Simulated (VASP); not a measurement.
# BaO (Fm-3m) in VASP: evGW0 quasiparticle levels with PBE

Aim: the evGW0 quasiparticle levels of BaO with PBE.

Program: VASP 6.6.1. These are calculated values, not measurements. Logs are shortened: lines on timing, memory, paths and dates and some standing lists are left out, and cuts for length are marked.

### 1 The structure

It takes space group Fm-3m (No. 225, cubic). The conventional cell has a = 5.500 Å, b = 5.500 Å, c = 5.500 Å, α = 90.00°, β = 90.00°, γ = 90.00°. Ba (site symmetry m-3m) has 6 O at 2.75 Å as nearest neighbours. Around O (site symmetry m-3m) lie 6 Ba at 2.75 Å.

### 2 EvGW0 quasiparticle levels, PBE

The input, POSCAR:

```
BaO
1.0
    0.0000000000      2.7500000000      2.7500000000
    2.7500000000      0.0000000000      2.7500000000
    2.7500000000      2.7500000000      0.0000000000
Ba O
1 1
Direct
    0.0000000000      0.0000000000      0.0000000000
    0.5000000000      0.5000000000      0.5000000000
```

The input, INCAR.step1:

```
PREC = Accurate
ENCUT = 450
EDIFF = 1E-8
ISMEAR = 0
SIGMA = 0.01
LREAL = False
LASPH = True
NELM = 100
ALGO = Normal
LWAVE = True
LCHARG = False
GGA = PE
```

The input, INCAR.step2:

```
PREC = Accurate
ENCUT = 450
EDIFF = 1E-8
ISMEAR = 0
SIGMA = 0.01
LREAL = False
LASPH = True
NELM = 1
ALGO = Exact
LWAVE = True
LCHARG = False
GGA = PE
NBANDS = 109
LOPTICS = True
ISTART = 1
```

The input, INCAR.step3:

```
PREC = Accurate
ENCUT = 450
EDIFF = 1E-8
ISMEAR = 0
SIGMA = 0.01
LREAL = False
LASPH = True
ALGO = EVGW0
LWAVE = False
LCHARG = False
GGA = PE
NELMGW = 4
NBANDS = 109
ENCUTGW = 150
NOMEGA = 64
PRECFOCK = Fast
ISTART = 1
NBANDSGW = 16
```

The input, KPOINTS:

```
regular mesh
0
Gamma
  5 5 5
```

Potentials or basis: VASP PAW PBE potentials, release 64 (Ba_sv_GW, O_GW).

Launch:

```
> cat potpaw_PBE.64/Ba_sv_GW/POTCAR potpaw_PBE.64/O_GW/POTCAR > POTCAR
> cp INCAR.step1 INCAR
> mpirun -np 1 vasp_std > vasp.out
> cp INCAR.step2 INCAR
> mpirun -np 1 vasp_std > vasp.out
> cp INCAR.step3 INCAR
> mpirun -np 1 vasp_std > vasp.out
```

OUTCAR:

```text
PREC = Accurate
   ENCUT = 450
   EDIFF = 1E-8
   ISMEAR = 0
   LREAL = False
   LASPH = True
   GGA = PE
   NELMGW = 4
   ENCUTGW = 150
   PRECFOCK = Fast
   ISTART = 1

 ion  position               nearest neighbor table
   1  0.000  0.000  0.000-
   2  0.500  0.500  0.500-

  LATTYP: Found a face centered cubic cell.
 ALAT       =     5.5000000000

  Lattice vectors:

 A1 = (   0.0000000000,   2.7500000000,   2.7500000000)
 A2 = (   2.7500000000,   0.0000000000,   2.7500000000)
 A3 = (   2.7500000000,   2.7500000000,   0.0000000000)

Analysis of symmetry for initial positions (statically):
=====================================================================
 Subroutine PRICEL returns:
 Original cell was already a primitive cell.

 Routine SETGRP: Setting up the symmetry group for a
 face centered cubic supercell.

 Subroutine GETGRP returns: Found 48 space group operations
 (whereof 48 operations were pure point group operations)
 out of a pool of 48 trial point group operations.

The static configuration has the point symmetry O_h .

Analysis of symmetry for dynamics (positions and initial velocities):
=====================================================================
 Subroutine PRICEL returns:
 Original cell was already a primitive cell.

 Routine SETGRP: Setting up the symmetry group for a
 face centered cubic supercell.

 Subroutine GETGRP returns: Found 48 space group operations
 (whereof 48 operations were pure point group operations)
 out of a pool of 48 trial point group operations.

The dynamic configuration has the point symmetry O_h .

 Subroutine INISYM returns: Found 48 space group operations
 (whereof 48 operations are pure point group operations),
 and found     1 'primitive' translations

----------------------------------------------------------------------------------------

                                     Primitive cell

  volume of cell :      41.5938

  direct lattice vectors                    reciprocal lattice vectors
     0.000000000  2.750000000  2.750000000    -0.181818182  0.181818182  0.181818182
[... 48 lines left out ...]
 -0.400000  0.200000  0.000000     24.000000
 -0.200000  0.200000  0.000000     12.000000
  0.400000  0.400000  0.000000      6.000000
 -0.400000  0.400000  0.000000     12.000000
 -0.400000  0.400000  0.200000     24.000000
   k-points           NKPTS =     10   k-points in BZ     NKDIM =    125   number of bands    NBANDS=    109
   number of dos      NEDOS =    301   number of ions     NIONS =      2
   total plane-waves  NPLWV =  21952
   dimension x,y,z NGX =    28 NGY =   28 NGZ =   28
   dimension x,y,z NGXF=    56 NGYF=   56 NGZF=   56
   ions per type =               1   1
   NGX,Y,Z   is equivalent  to a cutoff of  11.97, 11.97, 11.97 a.u.
   NGXF,Y,Z  is equivalent  to a cutoff of  23.94, 23.94, 23.94 a.u.
 SYSTEM =  unknown system
   PREC   = accura    normal or accurate (medium, high low for compatibility)
   ISTART =      1    job   : 0-new  1-cont  2-samecut
   ICHARG =      0    charge: 1-file 2-atom 10-const
   ISPIN  =      1    spin polarized calculation?
   LNONCOLLINEAR =      F non collinear calculations
   LSORBIT =      F    spin-orbit coupling
   LASPH  =      T    aspherical Exc in radial PAW
   ENCUT  =  450.0 eV  33.07 Ry    5.75 a.u.   6.73  6.73  6.73*2*pi/ulx,y,z
   NELM   =     60;   NELMIN=  2; NELMDL=  0     # of ELM steps
   EDIFF  = 0.1E-07   stopping-criterion for ELM
   LREAL  =      F    real-space projection
   EDIFFG = 0.1E-06   stopping-criterion for IOM
   NSW    =      0    number of steps for IOM
   IBRION =     -1    ionic relax: 0-MD 1-quasi-New 2-CG
   NFREE  =      0    steps in history (QN), initial steepest desc. (CG)
   ISIF   =      0    stress and relaxation
   ISYM   =      3    0-nonsym 1-usesym 2-fastsym
   POTIM  = 0.5000    time-step for ionic-motion
   TEBEG  =    0.0;   TEEND  =   0.0 temperature during run
   PSTRESS=    0.0 pullay stress
   NELECT =      16.0000    total number of electrons
   NUPDOWN=      -1.0000    fix difference up-down
   EMIN   =  10.00;   EMAX   =-10.00  energy-range for DOS
   EFERMI =   0.00;   METHOD = LEGACY
   ISMEAR =     0;   SIGMA  =   0.01  broadening in eV -4-tet -1-fermi 0-gaus
   EFERMI_NEDOS =   21; number of points for ismear=-14 and -15
   IALGO  =     38    algorithm
   IMIX   =      4    mixing-type and parameters
     AMIX     =   0.40;   BMIX     =  1.00
     AMIX_MAG =   1.60;   BMIX_MAG =  1.00
  volume/ion in A,a.u.               =      20.80       140.34
  Fermi-wavevector in a.u.,A,eV,Ry     =   1.190617  2.249940 19.287200  1.417569
  Thomas-Fermi vector in A             =   2.326698
   LORBIT       =      0    0 simple, 1 ext, 2 COOP (PROOUT), +10 PAW based schemes
   GGA     = PE    functional components
   LHFCALC =     T    Hartree Fock is set to
   PRECFOCK=fast      Normal, Fast or Accurate (Low or Medium for compatibility)
   ENCUT4O =  -1.0   cutoff for four orbital integrals eV
   NKREDX  =     1    reduce k-point grid by
   NKREDY  =     1    reduce k-point grid by
   NKREDZ  =     1    reduce k-point grid by
   AEXX    =    1.0000 exact exchange contribution
   HFSCREEN=    0.0000 screening length (either q_TF or 0.3 A-1)
   HFSCREENC=   0.0000 screening length for correlation (either q_TF or 0.3 A-1)
   ENCUTFOCK=  -1.0 apply spherical cutoff to Coloumb kernel
   IVDW    =     0    specifies the selected vdW correction
   LEPSILON=     F    determine dielectric tensor
   LRPA    =     F    only Hartree local field effects (RPA)
   LRPAFORCE           =     F    calculate RPA forces
   ENCUTGW             = 150.0    cutoff for response function in eV
   ENCUTGWSOFT         = 120.0    soft cutoff for Coulomb kernel in GW response function in eV
   ENCUTLF             =  -1.0    cutoff for local field effects
   NELMGW              =     4    number of iterations in solving QP/BSE equation
   NELMHF              =     1    number of iterations in the inner HF iteration
   NKREDLFX            =     1    NKREDLFY  =   1   NKREDLFZ  =   1
 non-spin polarized calculation
 Gauss-broadening in eV      SIGMA  =   0.01
  energy-cutoff  :      450.00
  volume of cell :       41.59
 maximum number of plane-waves:       914
  NGX = 16; NGY = 16; NGZ = 16
   NGX = 13   NGY = 13   NGZ = 13
 maximum number of plane-waves:       180

 QP shifts <psi_nk| G(iteration)W_0 |psi_nk>: iteration 1
 for sc-GW calculations column KS-energies equals QP-energies in previous step
 and V_xc(KS)=  KS-energies - (<T + V_ion + V_H > + <T+V_H+V_ion>^1  + <V_x>^1)

 k-point   1 :       0.0000    0.0000    0.0000
  band No.  KS-energies  QP-energies   sigma(KS)   V_xc(KS)     V^pw_x(r,r')   Z            occupation Imag(sigma)

      1     -21.2638     -22.1960     -16.4779     -15.0266     -24.4547       0.6423       2.0000       1.3831
      2     -10.5304     -11.6629     -21.3916     -19.5206     -30.7319       0.6053       2.0000       0.7118
      3      -5.7401      -7.2267     -16.2129     -14.2970     -19.3321       0.7760       2.0000       0.1887
      4      -5.7401      -7.2267     -16.2129     -14.2970     -19.3321       0.7760       2.0000       0.1887
      5      -5.7401      -7.2267     -16.2129     -14.2970     -19.3321       0.7760       2.0000       0.1887
      6       4.0442       3.4715     -18.9097     -18.1154     -23.2045       0.7210       2.0000       0.1248
[... 781 lines left out ...]
      2     -12.6144     -12.6469     -20.4497       7.7828     -29.9251       0.6194       2.0000       0.7953
      3      -8.6432      -8.6561     -15.6316       6.9715     -19.2940       0.7664       2.0000       0.3579
      4      -8.5521      -8.5648     -15.5383       6.9697     -19.0838       0.7715       2.0000       0.3341
      5      -7.6889      -7.7010     -16.3630       8.6590     -19.7369       0.7964       2.0000       0.2042
      6       2.2682       2.2587     -17.5940      19.8488     -21.9751       0.7129       2.0000       0.1546
[... 8 lines left out ...]
     15      19.6323      19.6448      -9.4838      29.1329      -2.7385       0.7453       0.0000      -0.4277
     16      19.1655      19.1697     -10.0919      29.2631      -3.2455       0.7333       0.0000      -0.4464
```

OUTCAR.step2:

```text
PREC = Accurate
   ENCUT = 450
   EDIFF = 1E-8
   ISMEAR = 0
   LREAL = False
[... 769 lines left out ...]
     0.00000     4.43251     4.43251     4.43251    -0.00000    -0.00000    -0.00000
     1.43064     4.65301     4.65301     4.65301    -0.00000    -0.00000    -0.00000
     2.86127     4.58218     4.58218     4.58218    -0.00000    -0.00000    -0.00000
     4.29191     4.79848     4.79848     4.79848    -0.00000     0.00000    -0.00000
     5.72255     4.61341     4.61341     4.61341     0.00000     0.00000     0.00000
     7.15318     4.39725     4.39725     4.39725     0.00000     0.00000    -0.00000
[... 92 lines left out ...]
   140.20237     0.97220     0.97220     0.97220    -0.00000    -0.00000     0.00000
   141.63301     0.97280     0.97280     0.97280    -0.00000    -0.00000     0.00000
```

It took 11 min on 1 thread of Intel Xeon Platinum 8488C (Sapphire Rapids), shared host; peak memory 0.46 GiB.

Results:

```
Band gap on the k mesh, mean-field level : 2.23 eV, indirect (least direct gap 2.43 eV)
Quasiparticle gap                        : 3.60 eV
Least direct quasiparticle gap           : 3.79 eV
```

Quasiparticle gap after each update of the energies (eV): 3.31, 3.54, 3.59, 3.60

Caveat: bands, screening cutoff and mesh are small and nothing is extrapolated, so the quasiparticle values aren't converged; spin-orbit coupling is left out, which moves the levels of the heavy elements; an odd mesh through Γ misses points on the zone boundary, where band edges often lie.
